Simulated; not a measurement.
**Two states of FeClO**

```
CELL_PARAMETERS angstrom
3.80934 0.00000 0.00000
0.00000 15.95690 0.00000
0.00000 0.00000 3.32763
ATOMIC_POSITIONS crystal
Fe 0.25000 0.05784 0.75000
Fe 0.25000 0.55784 0.75000
Fe 0.75000 0.44216 0.25000
Fe 0.75000 0.94216 0.25000
Cl 0.25000 0.16501 0.25000
Cl 0.25000 0.66502 0.25000
Cl 0.75000 0.33498 0.75000
Cl 0.75000 0.83498 0.75000
O 0.25000 0.47584 0.25000
O 0.25000 0.97584 0.25000
O 0.75000 0.02416 0.75000
O 0.75000 0.52416 0.75000
```

The numbers come from plane-wave PAW DFT: PBE, with U_eff = 3.14 eV on Fe d (all-electron-ortho-atomic projectors), 420 eV, 5×2×5 (shifted by 0.5, 0.5, 0 steps) k points, fermi-dirac occupations (width 0.1 eV). Nothing was relaxed.

State A: Fe1 up, Fe2 up, Fe3 down, Fe4 down (collinear spin). State B: Fe1 up, Fe2 down, Fe3 up, Fe4 down (collinear spin).

Problem. Which state is lower, and how do they differ?

Solution. They are level within 1 meV an atom.

| state | free energy (meV/atom) | largest moment in a small sphere (μB) | net moment (μB/cell) | gap on mesh (eV) | pressure (GPa) | largest force (eV/Å) |
| --- | --- | --- | --- | --- | --- | --- |
| A | 0.0 | 3.80 | 0.00 | 1.03 | 2.3 | 0.22 |
| B | 0.6 | 3.81 | 0.00 | 1.04 | 2.3 | 0.22 |

Origin: a database entry at a rescaled volume. Caveats: gaps of Fe, Co and Ni magnets come out low on these datasets; an odd or shifted mesh can miss the band edges, so this level's true gap may be smaller.

Cost: of two timed runs behind this (inputs of 12 atoms), the shorter took 57 s of wall time and the longer 3 min, on 2 threads (processor not recorded). The program was a development build.
